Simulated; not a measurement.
# BiRh (P6_3/mmc): equation of state

How stiff is BiRh in PBE, and what volume does it want? The cell is scaled to several volumes.

Everything below comes from runs of the program. Logs are shortened: lines on timing, memory, paths and dates and some standing lists are left out, and cuts for length are marked.

### 1 The structure

It takes space group P6_3/mmc (No. 194, hexagonal). The conventional cell has a = 4.094 Å, b = 4.094 Å, c = 5.663 Å, α = 90.00°, β = 90.00°, γ = 120.00°. Bi (site symmetry -6m2) has 6 Rh at 2.76 Å as nearest neighbours. Around Rh (site symmetry -3m) lie 6 Bi at 2.76 Å and 2 Rh at 2.83 Å.

### 2 Single point, PBE, 19.32 Å³/atom (volume scaled by 0.94)

Contents of input.yaml:

```yaml
crystal:
  lattice:
    - [4.0104255291, 0.0, 0.0]
    - [-2.0052127645, 3.4731303882, 0.0]
    - [0.0, 0.0, 5.5473961337]
  atoms:
    - { symbol: Bi, position: [0.6666666667, 0.3333333333, 0.75] }
    - { symbol: Bi, position: [0.3333333333, 0.6666666667, 0.25] }
    - { symbol: Rh, position: [0.0, 0.0, 0.5] }
    - { symbol: Rh, position: [0.0, 0.0, 0.0] }
hamiltonian:
  xc: pbe
  pseudopotentials: { kind: paw }
kpoints:
  mp_grid: { grid: [8, 8, 5] }
scf:
  occupations: { method: fermi_dirac, width: 0.05 }
output:
  forces: true
  stress: true
  eigenvalues: true
```

Potentials or basis: built-in PAW.

Started as:

```bash
$ dft run input.yaml --threads 2 --pin off --max-ram 5120MiB --backend cpu --events-out ev --progress --plain --runs-dir out
```

Output:

```text
Warning: RAYON_NUM_THREADS=2 ignored (pool sized by the plan → 2); use --threads N
Engine: dft, aarch64-unknown-linux-gnu
Pseudopotentials: kind: paw
Pseudopotential: Bi, paw, valence charge 15, recommended cutoff 420 eV (normal), Bi.paw
Pseudopotential: Rh, paw, valence charge 17, recommended cutoff 420 eV (normal), Rh.paw
Functional definition: PBE
  parameter kappa = 0.804
  parameter beta = 0.06672455060314922
  exchange = pbe_x(kappa = kappa, mu = beta*pi^2/3)
  correlation = pbe_c(beta = beta)
Crystal: 4 atoms, lattice volume = 77.268 Å³
Basis set: ecut = 420 eV, 1519 PW (Γ), exchange–correlation on 54×54×80 points (8 copies of the dense FFT grid, shifted against one another)
Bands: 39, of which v1, the nominal top of the filled ones, is band 32 counted from 1 (31 counted from 0)
Symmetry: 24 space group operations
Space group: P63/mmc (ITA 194), of the structure as read, at distance tolerance 4.3e-5 Å
k-points: 30 of 320
Non-local potential: Bi, projectors of the file, l = 0: 2, l = 1: 2, l = 2: 2, l = 3: 2
Non-local potential: Rh, projectors of the file, l = 0: 3, l = 1: 2, l = 2: 2, l = 3: 1
PAW form: soft (Blöchl's): semilocal exchange-correlation on the pseudo side does not see the compensation charge
PAW one-centre angular grid: Bi, 590 points (default); XC on 64 Gauss nodes
PAW one-centre angular grid: Rh, 590 points (default); XC on 64 Gauss nodes
Initial density: superposition of atomic densities (neutral atoms: chi_scale 0, normalization atom), corrected by the library's trained network
Initial wavefunctions: pseudopotential atomic-orbital guess
Functional: x = pbe(κ = 0.804, μ = 0.2195149727645171), c = pbe(β = 0.06672455060314922)
SCF iter   1: F=—  HF=-37599.070718 eV  |F-HF|=—  |Δ(HF+E_count)|=         —  Δρ=3.36e-3  dr2=9.41e-3  ethr=1.77e-3  ⟨swp⟩=6.5  Hψ=4696  notcnv=0  defer=4
preconditioner: auto → Kerker (q_TF=auto, 2.644 Å⁻¹)  [metal: Δε(μ)=0.107 eV  Ē_g=16.205 eV  σ=0.050 eV  W_gap=0.45  n_scr=22 (ndim 8)  ℏωp=29.3 eV  f_vac=0.003  D(μ)=1.77/eV (n_scr^D=8)]
SCF iter   2: F=—  HF=-37599.070878 eV  |F-HF|=—  |Δ(HF+E_count)|=   1.60e-4  Δρ=1.58e-3  dr2=2.01e-3  ethr=1.47e-5  ⟨swp⟩=2.3  Hψ=2002  notcnv=0  defer=18
SCF iter   3: F=—  HF=-37599.070587 eV  |F-HF|=—  |Δ(HF+E_count)|=   2.91e-4  Δρ=3.92e-4  dr2=1.06e-4  ethr=3.14e-6  ⟨swp⟩=2.4  Hψ=1724  notcnv=0  defer=18
SCF iter   4: F=—  HF=-37599.070574 eV  |F-HF|=—  |Δ(HF+E_count)|=   1.27e-5  Δρ=8.33e-5  dr2=7.62e-6  ethr=1.66e-7  ⟨swp⟩=2.5  Hψ=1580  notcnv=0  defer=18
SCF iter   5: F=—  HF=-37599.070626 eV  |F-HF|=—  |Δ(HF+E_count)|=   5.20e-5  Δρ=3.17e-5  dr2=6.56e-7  ethr=1.19e-8  ⟨swp⟩=2.5  Hψ=1849  notcnv=0  defer=18
SCF iter   6: F=-37599.070627 eV  HF=-37599.070627 eV  |F-HF|=2.01e-8  |Δ(HF+E_count)|=   2.35e-7  Δρ=8.01e-6  dr2=5.57e-8  ethr=1.56e-10  ⟨swp⟩=9.7  Hψ=5561  notcnv=0
SCF 1 converged in 6 iterations: F = -37599.070627 eV  dr2 = 5.57e-8
SCF converged after 6 iterations
Free energy (F): -37599.070627 eV
Harris-Foulkes:  -37599.070627 eV  (|F-HF|=2.01e-8)
Internal energy: -37599.055424 eV  (E = F + TS)
E sigma→0 (E₀):  -37599.063025 eV
Entropy (-TS):   -0.015202 eV (-3.801 meV/atom)
Fermi energy:    17.838418 eV
--- Per-component energies (eV) ---
  E_band       = -302.909992
  E_kinetic    = 1770.430451
  E_local      = -6518.773123  (includes V_loc(G=0)·N_el)
  E_nonlocal   = 1839.192930
  E_hartree    = 2291.802306
  E_xc         = -748.966454
  E_vxc        = -850.001337  (∫ρ·V_xc dr)
  E_paw        = -28509.660910  (= ΣΔE_a)
  E_vpaw       = -1127.359366  (= ΣTr[D̂ρ^β])
  E_aug_tail   = 0.000896  (compensation charges beyond the density's cutoff)
  E_ewald      = -7723.081521
  E_smearing   = -0.015202  (= −TS)
  E_closure    = -0.000000  (closes the sum)
  Σ components = -37599.070627   (vs F -37599.070627, Δ=0.00e0)
--- Forces (eV/Å), atoms counted from 1 ---
  atom   1  Bi     0.00000000    -0.00000000    -0.00000000
  atom   2  Bi     0.00000000     0.00000000     0.00000000
  atom   3  Rh    -0.00000000     0.00000000     0.00000000
  atom   4  Rh    -0.00000000     0.00000000     0.00000000
  max |Σ_I F_I| component: 7.40e-17 eV/Å
--- Stress (GPa, compression-positive) ---
       16.733021      -0.000000       0.000000
       -0.000000      16.733021      -0.000000
        0.000000      -0.000000      16.781532
  P = ⅓ Tr σ = 16.7492 GPa (167.492 kbar)
--- Band table (eV; the first three rows and the last of 30) ---
  k-point 0: bands = ["-60.3630", "-60.3361", "-28.5356", "-28.3167", "-28.3167", "-28.2850", "-28.2850", "-28.2321", "-5.2520", "-5.2520", "-5.1800", "-5.1800", "-5.1768", "-5.1634", "-5.1516", "-5.1516", "-5.1174", "-5.1174", "4.1810", "7.4342", "11.5700", "13.0278", "13.0278", "13.6565", "14.7897", "14.7897", "15.5814", "15.5814", "16.6721", "16.6721", "19.2747", "19.2747", "19.2866", "21.2528", "21.3778", "22.7096", "22.7096", "23.6986", "24.7567"]
  k-point 1: bands = ["-60.3604", "-60.3387", "-28.5071", "-28.3137", "-28.3137", "-28.2880", "-28.2880", "-28.2616", "-5.2415", "-5.2415", "-5.1810", "-5.1810", "-5.1751", "-5.1643", "-5.1521", "-5.1521", "-5.1268", "-5.1268", "4.3750", "6.8538", "12.3580", "13.2066", "13.2066", "13.8683", "14.9142", "14.9142", "15.2446", "15.2446", "16.3210", "16.3210", "18.5853", "19.8718", "19.8718", "19.9817", "21.8458", "22.5272", "22.5272", "24.8318", "24.9101"]
  k-point 2: bands = ["-60.3537", "-60.3454", "-28.4320", "-28.3382", "-28.3058", "-28.3058", "-28.2960", "-28.2960", "-5.2152", "-5.2152", "-5.1896", "-5.1896", "-5.1710", "-5.1669", "-5.1522", "-5.1522", "-5.1450", "-5.1450", "4.9419", "5.8254", "13.7186", "13.7186", "13.7758", "14.2636", "14.4753", "14.4753", "15.2628", "15.2628", "15.7636", "15.7636", "17.6694", "18.1582", "20.9741", "20.9741", "21.9438", "21.9438", "22.9700", "24.4521", "25.3359"]
  k-point 29: bands = ["-60.3535", "-60.3452", "-28.4308", "-28.3378", "-28.3109", "-28.3092", "-28.3005", "-28.2992", "-5.2221", "-5.2165", "-5.2127", "-5.1682", "-5.1573", "-5.1487", "-5.1350", "-5.1330", "-5.1131", "-5.1123", "6.5046", "6.5411", "12.2682", "12.4453", "13.2795", "13.9535", "14.3285", "14.5697", "15.2637", "15.5960", "15.6651", "15.9817", "16.5203", "16.7139", "17.1727", "17.6862", "21.9629", "22.6494", "24.7888", "25.4499", "25.8956"]
```

Wall time 2.2 s (2 threads of Arm Neoverse V1, shared host); peak memory 0.38 GiB.

What came out:

```
Free energy            : -37599.0706 eV
Pressure               : 16.7 GPa
Band gap on the k mesh : none (metal or under the smearing width)
```

Caveat: spin-orbit coupling is left out, which moves the levels of the heavy elements.

### 3 Single point, PBE, 19.73 Å³/atom (volume scaled by 0.96)

Changes to input.yaml since step 2:

```diff
@@ -2,5 +2,5 @@
   lattice:
-    - [4.0104255291, 0.0, 0.0]
-    - [-2.0052127645, 3.4731303882, 0.0]
-    - [0.0, 0.0, 5.5473961337]
+    - [4.0386688929, 0.0, 0.0]
+    - [-2.0193344465, 3.4975898588, 0.0]
+    - [0.0, 0.0, 5.5864635908]
   atoms:
@@ -21 +21,5 @@
   eigenvalues: true
+  write_density: true
+  write_potential: true
+  elf: true
+  volumetric_format: npy
```

Potentials or basis: built-in PAW.

Started as:

```bash
$ dft run input.yaml --threads 2 --pin off --max-ram 5120MiB --backend cpu --events-out ev --progress --plain --runs-dir out
```

Wall time 3.1 s (2 threads of Arm Neoverse V1, shared host); peak memory 0.39 GiB.

It converged, with:

* Free energy: -37599.2221 eV
* Pressure: 12.8 GPa
* Band gap on the k mesh: none (metal or under the smearing width)

Caveat: spin-orbit coupling is left out, which moves the levels of the heavy elements.

### 4 Single point, PBE, 20.14 Å³/atom (volume scaled by 0.98)

Changes to input.yaml since step 3:

```diff
@@ -2,5 +2,5 @@
   lattice:
-    - [4.0386688929, 0.0, 0.0]
-    - [-2.0193344465, 3.4975898588, 0.0]
-    - [0.0, 0.0, 5.5864635908]
+    - [4.066522662, 0.0, 0.0]
+    - [-2.033261331, 3.5217119304, 0.0]
+    - [0.0, 0.0, 5.6249921434]
   atoms:
@@ -21,5 +21 @@
   eigenvalues: true
-  write_density: true
-  write_potential: true
-  elf: true
-  volumetric_format: npy
```

Started as:

```bash
$ dft run input.yaml --threads 2 --pin off --max-ram 5120MiB --backend cpu --events-out ev --progress --plain --runs-dir out
```

Wall time 2.3 s (2 threads of Arm Neoverse V1, shared host); peak memory 0.39 GiB.

It converged, with:

```
Free energy            : -37599.3358 eV
Pressure               : 9.4 GPa
Band gap on the k mesh : none (metal or under the smearing width)
```

Caveat: spin-orbit coupling is left out, which moves the levels of the heavy elements.

### 5 Single point, PBE, 20.55 Å³/atom

Changes to input.yaml since step 4:

```diff
@@ -2,5 +2,5 @@
   lattice:
-    - [4.066522662, 0.0, 0.0]
-    - [-2.033261331, 3.5217119304, 0.0]
-    - [0.0, 0.0, 5.6249921434]
+    - [4.094, 0.0, 0.0]
+    - [-2.047, 3.5455080031, 0.0]
+    - [0.0, 0.0, 5.663]
   atoms:
```

Started as:

```bash
$ dft run input.yaml --threads 2 --pin off --max-ram 5120MiB --backend cpu --events-out ev --progress --plain --runs-dir out
```

Wall time 2.4 s (2 threads of Arm Neoverse V1, shared host); peak memory 0.39 GiB.

The run converged. Its results:

- Free energy: -37599.4161 eV
- Pressure: 6.3 GPa
- Band gap on the k mesh: none (metal or under the smearing width)

Caveat: spin-orbit coupling is left out, which moves the levels of the heavy elements.

### 6 Single point, PBE, 20.96 Å³/atom (volume scaled by 1.02)

Changes to input.yaml since step 5:

```diff
@@ -2,5 +2,5 @@
   lattice:
-    - [4.094, 0.0, 0.0]
-    - [-2.047, 3.5455080031, 0.0]
-    - [0.0, 0.0, 5.663]
+    - [4.1211133729, 0.0, 0.0]
+    - [-2.0605566865, 3.5689888728, 0.0]
+    - [0.0, 0.0, 5.7005044042]
   atoms:
@@ -21 +21,5 @@
   eigenvalues: true
+  write_density: true
+  write_potential: true
+  elf: true
+  volumetric_format: npy
```

Potentials or basis: built-in PAW.

Started as:

```bash
$ dft run input.yaml --threads 2 --pin off --max-ram 5120MiB --backend cpu --events-out ev --progress --plain --runs-dir out
```

It took 3.2 s on 2 threads of Arm Neoverse V1, shared host; peak memory 0.4 GiB.

The run converged. Its results:

- Free energy: -37599.4665 eV
- Pressure: 3.6 GPa
- Band gap on the k mesh: none (metal or under the smearing width)

Caveat: spin-orbit coupling is left out, which moves the levels of the heavy elements.

### 7 Single point, PBE, 21.37 Å³/atom (volume scaled by 1.04)

Changes to input.yaml since step 6:

```diff
@@ -2,5 +2,5 @@
   lattice:
-    - [4.1211133729, 0.0, 0.0]
-    - [-2.0605566865, 3.5689888728, 0.0]
-    - [0.0, 0.0, 5.7005044042]
+    - [4.1478745992, 0.0, 0.0]
+    - [-2.0739372996, 3.5921647747, 0.0]
+    - [0.0, 0.0, 5.7375217038]
   atoms:
@@ -21,5 +21 @@
   eigenvalues: true
-  write_density: true
-  write_potential: true
-  elf: true
-  volumetric_format: npy
```

Started as:

```bash
$ dft run input.yaml --threads 2 --pin off --max-ram 5120MiB --backend cpu --events-out ev --progress --plain --runs-dir out
```

Wall time 2.6 s (2 threads of Arm Neoverse V1, shared host); peak memory 0.39 GiB.

The run converged. Its results:

```yaml
Free_energy: -37599.4906 eV
Pressure: 1.2 GPa
Band_gap_on_the_k_mesh: none (metal or under the smearing width)
```

Caveat: spin-orbit coupling is left out, which moves the levels of the heavy elements.

### 8 Single point, PBE, 21.78 Å³/atom (volume scaled by 1.06)

Changes to input.yaml since step 7:

```diff
@@ -2,5 +2,5 @@
   lattice:
-    - [4.1478745992, 0.0, 0.0]
-    - [-2.0739372996, 3.5921647747, 0.0]
-    - [0.0, 0.0, 5.7375217038]
+    - [4.174294895, 0.0, 0.0]
+    - [-2.0871474475, 3.615045422, 0.0]
+    - [0.0, 0.0, 5.7740674134]
   atoms:
```

Started as:

```bash
$ dft run input.yaml --threads 2 --pin off --max-ram 5120MiB --backend cpu --events-out ev --progress --plain --runs-dir out
```

Run time: 2.6 s. Hardware: 2 threads of Arm Neoverse V1, shared host; peak memory 0.4 GiB.

Results (log left out):

```
Free energy            : -37599.4913 eV
Pressure               : -1.0 GPa
Band gap on the k mesh : none (metal or under the smearing width)
```

Caveat: spin-orbit coupling is left out, which moves the levels of the heavy elements.

### 9 Equation of state, PBE

Potentials or basis: built-in PAW.

This step only gathers the single runs of the series.

What came out:

| Quantity | Value |
| --- | --- |
| Equilibrium volume | 21.59 Å³/atom |
| Bulk modulus at fixed shape and positions | 113 GPa |
| Pressure derivative of the bulk modulus | 5.2 |

Energy against volume, from the lowest point:
```tsv
volume (Å³/atom)	energy (meV/atom)
19.317	105.16
19.728	67.30
20.139	38.86
20.550	18.81
20.961	6.18
21.372	0.16
21.783	0.00
```

Caveat: the cell was scaled at fixed shape and fractional positions, which overstates the stiffness of a crystal with free parameters, most of all of layers and chains; spin-orbit coupling is left out, which moves the levels of the heavy elements.
